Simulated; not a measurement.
# Ba2LaTaO6 (C2/m): the equilibrium volume

At what volume is Ba2LaTaO6 (C2/m) free of pressure?

Program: an electronic-structure code. Level of theory: DFT PBE, scalar-relativistic, plane waves, PAW. These are calculated values, not measurements.

4 further runs of the same task are left out: 1 that didn't finish, 3 set aside as unsound or not needed.

## Step 1: The starting structure

The structure is monoclinic, space group C2/m (No. 12). Conventional cell: a = 10.579 Å, b = 6.114 Å, c = 6.191 Å, α = 90.00°, β = 125.19°, γ = 90.00°. Ba (site symmetry m) has 7 O at 2.73 to 3.10 Å as nearest neighbours. La (site symmetry 2/m) is surrounded by 6 O at 2.39 to 2.40 Å. O (site symmetry 1) has 1 Ta at 2.01 Å and 1 La at 2.39 Å and 2 Ba at 2.82 to 2.86 Å as nearest neighbours. O (site symmetry m) has 1 Ta at 2.01 Å and 1 La at 2.40 Å and 1 Ba at 2.73 Å as nearest neighbours. Ta (site symmetry 2/m) has 6 O at 2.01 Å as nearest neighbours.

As a file:

```cif
data_structure
_symmetry_space_group_name_H-M 'P 1'
_symmetry_Int_Tables_number 1
_cell_length_a 6.1094
_cell_length_b 6.1094
_cell_length_c 6.1911
_cell_angle_alpha 119.928
_cell_angle_beta 119.928
_cell_angle_gamma 60.049
_cell_volume 163.64
loop_
_atom_site_label
_atom_site_type_symbol
_atom_site_fract_x
_atom_site_fract_y
_atom_site_fract_z
_atom_site_occupancy
Ba1 Ba 0.24805 0.24805 0.74213 1
Ba2 Ba 0.75195 0.75195 0.25787 1
La1 La 0.00000 0.00000 0.00000 1
O1 O 0.23256 0.69432 0.68871 1
O2 O 0.30568 0.76744 0.31129 1
O3 O 0.76744 0.30568 0.31129 1
O4 O 0.69432 0.23256 0.68871 1
O5 O 0.27340 0.27340 0.20672 1
O6 O 0.72660 0.72660 0.79328 1
Ta1 Ta 0.50000 0.50000 0.50000 1
```

## Step 2: The first run (PBE, 4×4×4 mesh)

File input.yaml:

```yaml
crystal:
  lattice:
    - [5.28954902, -3.05696338, 0.0]
    - [5.28954902, 3.05696338, 0.0]
    - [-3.56746804, 0.0, 5.05987278]
  atoms:
    - { symbol: Ba, position: [0.24804683, 0.24804683, 0.74212788] }
    - { symbol: Ba, position: [0.75195317, 0.75195317, 0.25787212] }
    - { symbol: La, position: [0.0, 0.0, 0.0] }
    - { symbol: O, position: [0.23256193, 0.69432036, 0.68871281] }
    - { symbol: O, position: [0.30567964, 0.76743807, 0.31128719] }
    - { symbol: O, position: [0.76743807, 0.30567964, 0.31128719] }
    - { symbol: O, position: [0.69432036, 0.23256193, 0.68871281] }
    - { symbol: O, position: [0.27340062, 0.27340062, 0.20672254] }
    - { symbol: O, position: [0.72659938, 0.72659938, 0.79327746] }
    - { symbol: Ta, position: [0.5, 0.5, 0.5] }
basis:
  ecutwfc: 420
kpoints:
  mp_grid: { grid: [4, 4, 4] }
hamiltonian:
  xc: pbe
scf:
  occupations: { method: gaussian, width: 0.1 }
output:
  forces: true
  stress: true
  eigenvalues: true
```

Started as:

```sh
$ dft run input.yaml --threads 8 --pin off --max-ram 14336MiB --backend cpu --events-out ev --progress --plain --runs-dir out
```

The log of the run:

```text
Warning: RAYON_NUM_THREADS=8 ignored (pool sized by the plan → 8); use --threads N
Engine: dft, aarch64-unknown-linux-gnu
Pseudopotentials: kind: paw
Pseudopotential: Ba, paw, valence charge 10, recommended cutoff 420 eV (normal), Ba.paw
Pseudopotential: La, paw, valence charge 11, recommended cutoff 420 eV (normal), La.paw
Pseudopotential: O, paw, valence charge 6, recommended cutoff 420 eV (normal), O.paw
Pseudopotential: Ta, paw, valence charge 13, recommended cutoff 420 eV (normal), Ta.paw
Functional definition: PBE
  parameter kappa = 0.804
  parameter beta = 0.06672455060314922
  exchange = pbe_x(kappa = kappa, mu = beta*pi^2/3)
  correlation = pbe_c(beta = beta)
Crystal: 10 atoms, lattice volume = 163.636 Å³
Basis set: ecut = 420 eV, 3185 PW (Γ), exchange–correlation on 90×90×90 points (8 copies of the dense FFT grid, shifted against one another)
Bands: 50, of which v1, the nominal top of the filled ones, is band 40 counted from 1 (39 counted from 0)
Symmetry: 4 space group operations
Space group: C2/m (ITA 12), of the structure as read, at distance tolerance 5.5e-5 Å
k-points: 24 of 64
Non-local potential: Ba, projectors of the file, l = 0: 3, l = 1: 2, l = 2: 2, l = 3: 2
Non-local potential: La, projectors of the file, l = 0: 3, l = 1: 2, l = 2: 2, l = 3: 3
Non-local potential: O, projectors of the file, l = 0: 2, l = 1: 2, l = 2: 1
Non-local potential: Ta, projectors of the file, l = 0: 3, l = 1: 2, l = 2: 2, l = 3: 1
PAW form: soft (Blöchl's): semilocal exchange-correlation on the pseudo side does not see the compensation charge
PAW one-centre angular grid: Ba, 194 points (default); XC on 64 Gauss nodes
PAW one-centre angular grid: La, 590 points (default); XC on 64 Gauss nodes
PAW one-centre angular grid: O, 110 points (default); XC on 64 Gauss nodes
PAW one-centre angular grid: Ta, 590 points (default); XC on 64 Gauss nodes
Initial density: superposition of atomic densities (neutral atoms: chi_scale 0, normalization atom), corrected by the library's trained network
Initial wavefunctions: pseudopotential atomic-orbital guess
Functional: x = pbe(κ = 0.804, μ = 0.2195149727645171), c = pbe(β = 0.06672455060314922)
SCF iter   1: F=—  HF=-31502.140476 eV  |F-HF|=—  |Δ(HF+E_count)|=         —  Δρ=1.00e-3  dr2=9.38e-4  ethr=1.77e-3  ⟨swp⟩=8.2  Hψ=5563  notcnv=0
preconditioner: auto → Resta (q_TF=auto, 2.422 Å⁻¹)  ε∞=4.8  [insulator: Δε(μ)=3.690 eV  Ē_g=12.171 eV  σ=0.100 eV  W_gap=1.00  n_scr=50 (ndim 8)  ℏωp=23.6 eV  f_vac=0.001  D(μ)=0.00/eV (n_scr^D=0)  ε∞_Penn≈4.8]
SCF iter   2: F=—  HF=-31502.142584 eV  |F-HF|=—  |Δ(HF+E_count)|=   2.11e-3  Δρ=6.45e-4  dr2=4.18e-4  ethr=1.17e-6  ⟨swp⟩=3.0  Hψ=2437  notcnv=0
SCF iter   3: F=—  HF=-31502.143046 eV  |F-HF|=—  |Δ(HF+E_count)|=   4.61e-4  Δρ=3.27e-4  dr2=1.07e-4  ethr=5.22e-7  ⟨swp⟩=2.0  Hψ=1847  notcnv=0
automatic band count: iteration 3 solves 48 bands in place of 50: the levels show a gap, and the empty bands left out lie too high to hold charge; the band table lists the bands solved (type scf.n_extra_bands for more)
SCF iter   4: F=—  HF=-31502.143167 eV  |F-HF|=—  |Δ(HF+E_count)|=   1.22e-4  Δρ=1.04e-4  dr2=1.49e-5  ethr=1.33e-7  ⟨swp⟩=2.6  Hψ=1857  notcnv=0
SCF iter   5: F=—  HF=-31502.143339 eV  |F-HF|=—  |Δ(HF+E_count)|=   1.71e-4  Δρ=2.68e-5  dr2=9.28e-7  ethr=1.86e-8  ⟨swp⟩=2.0  Hψ=1897  notcnv=0
SCF iter   6: F=—  HF=-31502.143340 eV  |F-HF|=—  |Δ(HF+E_count)|=   8.42e-7  Δρ=1.01e-5  dr2=1.56e-7  ethr=1.16e-9  ⟨swp⟩=2.0  Hψ=1796  notcnv=0
SCF iter   7: F=-31502.143340 eV  HF=-31502.143340 eV  |F-HF|=3.04e-8  |Δ(HF+E_count)|=   1.06e-8  Δρ=6.02e-6  dr2=5.73e-8  ethr=1.25e-10  ⟨swp⟩=11.6  Hψ=5613  notcnv=0
SCF 1 converged in 7 iterations: F = -31502.143340 eV  dr2 = 5.73e-8
SCF converged after 7 iterations
Free energy (F): -31502.143340 eV
Harris-Foulkes:  -31502.143340 eV  (|F-HF|=3.04e-8)
Internal energy: -31502.143340 eV  (E = F + TS)
E sigma→0 (E₀):  -31502.143340 eV
Fermi energy:    10.896479 eV
--- Per-component energies (eV) ---
  E_band       = -222.983390
  E_kinetic    = 1947.783634
  E_local      = -3928.164307  (includes V_loc(G=0)·N_el)
  E_nonlocal   = 511.825243
  E_hartree    = 1451.309473
  E_xc         = -1142.178142
  E_vxc        = -1194.786297  (∫ρ·V_xc dr)
  E_paw        = -25213.092057  (= ΣΔE_a)
  E_vpaw       = -462.282794  (= ΣTr[D̂ρ^β])
  E_aug_tail   = 0.014592  (compensation charges beyond the density's cutoff)
  E_ewald      = -5129.641776
  E_smearing   = -0.000000  (= −TS)
  E_closure    = 0.000000  (closes the sum)
  Σ components = -31502.143340   (vs F -31502.143340, Δ=0.00e0)
--- Forces (eV/Å), atoms counted from 1 ---
  atom   1  Ba    -0.00243660    -0.00000000    -0.02352359
  atom   2  Ba     0.00243660     0.00000000     0.02352359
  atom   3  La     0.00000000     0.00000000     0.00000000
  atom   4  O     -0.15497892     0.15381477     0.06288995
  atom   5  O      0.15497892     0.15381477    -0.06288995
  atom   6  O      0.15497892    -0.15381477    -0.06288995
  atom   7  O     -0.15497892    -0.15381477     0.06288995
  atom   8  O     -0.09596333    -0.00000000    -0.22575838
  atom   9  O      0.09596333     0.00000000     0.22575838
  atom  10  Ta    -0.00000000     0.00000000     0.00000000
  max |Σ_I F_I| component: 4.16e-17 eV/Å
--- Stress (GPa, compression-positive) ---
        1.215772       0.000000       0.159281
        0.000000       1.324323       0.000000
        0.159281       0.000000       1.030359
  P = ⅓ Tr σ = 1.1902 GPa (11.902 kbar)
--- Band table (eV; the first three rows and the last of 24) ---
  k-point 0: bands = ["-57.8194", "-24.3911", "-24.3803", "-24.3724", "-20.3180", "-16.3052", "-16.2259", "-7.2176", "-7.1642", "-7.0683", "-7.0436", "-6.9613", "-6.9458", "-3.5305", "-3.4972", "-3.4440", "-1.8667", "-1.7405", "-1.6647", "-1.3697", "-1.3321", "-1.3146", "5.4837", "5.4963", "5.8243", "6.4088", "6.4365", "6.4414", "7.8302", "7.8696", "7.9989", "8.2425", "8.2573", "8.3338", "8.7687", "8.7864", "8.8073", "8.8213", "8.8479", "8.8959", "12.7629", "12.9087", "12.9460", "13.7762", "14.3725", "14.3804", "14.4530", "14.4749"]
  k-point 1: bands = ["-57.8194", "-24.3911", "-24.3804", "-24.3726", "-20.3163", "-16.2948", "-16.2370", "-7.6495", "-7.3394", "-7.2782", "-6.7148", "-6.6419", "-6.6418", "-3.5938", "-3.5738", "-3.5650", "-1.7560", "-1.6710", "-1.5066", "-1.4164", "-1.3688", "-1.3078", "5.8392", "5.8580", "6.1012", "6.1991", "6.4192", "6.4374", "7.3487", "7.5518", "7.6280", "7.9512", "7.9676", "8.3242", "8.3726", "8.5396", "8.5403", "8.7929", "8.8585", "8.9921", "13.1219", "13.2446", "13.2509", "14.2364", "14.5313", "14.5372", "14.6190", "14.6731"]
  k-point 2: bands = ["-57.8194", "-24.3911", "-24.3805", "-24.3728", "-20.3146", "-16.2749", "-16.2576", "-7.8491", "-7.4607", "-7.3665", "-6.5221", "-6.4696", "-6.4403", "-3.7186", "-3.6584", "-3.6508", "-1.6125", "-1.5777", "-1.4869", "-1.4511", "-1.3063", "-1.2975", "6.0139", "6.2936", "6.4255", "6.5184", "6.6211", "6.6294", "6.7369", "6.9682", "7.0457", "7.4567", "7.5963", "7.9874", "8.3662", "8.3669", "8.5730", "8.6202", "8.7917", "9.0086", "13.5201", "13.5602", "13.7995", "14.3603", "14.4888", "14.7402", "14.7768", "14.8081"]
  k-point 23: bands = ["-57.8194", "-24.3912", "-24.3808", "-24.3725", "-20.3147", "-16.2660", "-16.2647", "-7.8366", "-7.4526", "-7.3967", "-6.5520", "-6.4846", "-6.4112", "-3.7381", "-3.7071", "-3.5901", "-1.6289", "-1.5185", "-1.4764", "-1.4402", "-1.3010", "-1.2825", "6.0071", "6.3032", "6.3486", "6.6021", "6.6153", "6.6535", "6.6665", "6.9702", "7.0675", "7.4726", "7.6082", "7.9116", "8.2651", "8.4221", "8.5670", "8.6999", "8.7838", "8.8485", "13.5283", "13.6616", "13.8562", "14.3545", "14.4080", "14.6676", "14.7175", "14.7962"]
```

It took 2.1 s on 8 threads of Arm Neoverse V1, shared host; peak memory 0.84 GiB.

Result: volume 16.364 Å³/atom, pressure 1.19 GPa, mesh gap 3.70 eV.

(Continued in part 2 of 2.)
